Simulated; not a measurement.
A relaxation computed with an electronic-structure code, from input to last step.

```yaml
crystal:
  lattice:
    - [1.5231936194, 0.8794162462, 5.4944287996]
    - [-1.5231936194, 0.8794162462, 5.4944287996]
    - [0.0, -1.7588324924, 5.4944287996]
  atoms:
    - { symbol: Sc, position: [0.5, 0.5, 0.5] }
    - { symbol: Cu, position: [0.0, 0.0, 0.0] }
    - { symbol: O, position: [0.1058939284, 0.1058939284, 0.1058939284] }
    - { symbol: O, position: [0.8941060716, 0.8941060716, 0.8941060716] }
basis:
  ecutwfc: 420
kpoints:
  mp_grid: { grid: [12, 12, 12] }
hamiltonian:
  xc: lda
scf:
  occupations: { method: gaussian, width: 0.02 }
output:
  forces: true
  stress: true
  eigenvalues: true
relax:
  adjacent_minimum: "off"
  f_tol: 0.01
  max_steps: 30
  cell: { stress_tol: 0.1, fix: [volume] }
```

```bash
dft run input.yaml --threads 1 --pin off --max-ram 2560MiB --backend cpu --events-out ev --progress --plain --runs-dir out
```

All numbers below come from an electronic-structure code, DFT LDA, scalar-relativistic, plane waves, PAW.

The volume is held at 0.91 times that of the relaxed cell.

Of 5 frames 4 are shown, positions in Å and forces in eV/Å; the SCF threshold varies from step to step. Steps run on the plane waves of an earlier cell, with a Pulay correction in the pressure. The basis is chosen afresh for the last frame, the zero of the energies, and at times for earlier ones too; energy and pressure can step there, also at an unchanged geometry. Where two frames share a geometry here, they differ by under 2 meV/atom and 0.3 GPa.

```xyz
4
Lattice="1.5232 0.8794 5.4944 -1.5232 0.8794 5.4944 0.0000 -1.7588 5.4944" Properties=species:S:1:pos:R:3:forces:R:3 pbc="T T T" step=1 free_energy_over_end_meV_per_atom=0.99 pressure_GPa=18.19
Sc    0.0000    0.0000    8.2416    0.0000    0.0000    0.0000
Cu    0.0000    0.0000    0.0000    0.0000    0.0000    0.0000
O     0.0000    0.0000    1.7455    0.0000    0.0000   -0.0289
O     0.0000    0.0000   14.7378    0.0000    0.0000    0.0289
4
Lattice="1.5186 0.8768 5.5279 -1.5186 0.8768 5.5279 0.0000 -1.7535 5.5279" Properties=species:S:1:pos:R:3:forces:R:3 pbc="T T T" step=2 free_energy_over_end_meV_per_atom=0.08 pressure_GPa=17.51
Sc    0.0000    0.0000    8.2918    0.0000    0.0000    0.0000
Cu    0.0000    0.0000    0.0000    0.0000    0.0000    0.0000
O     0.0000    0.0000    1.7482    0.0000    0.0000    0.0670
O     0.0000    0.0000   14.8353    0.0000    0.0000   -0.0670
4
Lattice="1.5169 0.8758 5.5401 -1.5169 0.8758 5.5401 0.0000 -1.7516 5.5401" Properties=species:S:1:pos:R:3:forces:R:3 pbc="T T T" step=3 free_energy_over_end_meV_per_atom=-0.03 pressure_GPa=17.28
Sc    0.0000    0.0000    8.3101    0.0000    0.0000    0.0000
Cu    0.0000    0.0000    0.0000    0.0000    0.0000    0.0000
O     0.0000    0.0000    1.7514    0.0000    0.0000    0.0205
O     0.0000    0.0000   14.8688    0.0000    0.0000   -0.0205
4
Lattice="1.5168 0.8757 5.5408 -1.5168 0.8757 5.5408 0.0000 -1.7515 5.5408" Properties=species:S:1:pos:R:3:forces:R:3 pbc="T T T" step=5 free_energy_over_end_meV_per_atom=0.00 pressure_GPa=17.27
Sc    0.0000    0.0000    8.3112    0.0000    0.0000    0.0000
Cu    0.0000    0.0000    0.0000    0.0000    0.0000    0.0000
O     0.0000    0.0000    1.7521    0.0000    0.0000    0.0002
O     0.0000    0.0000   14.8704    0.0000    0.0000   -0.0002
```

The run took 59 s on 1 thread of Arm Neoverse V1, on a shared host, peak memory 0.47 GiB.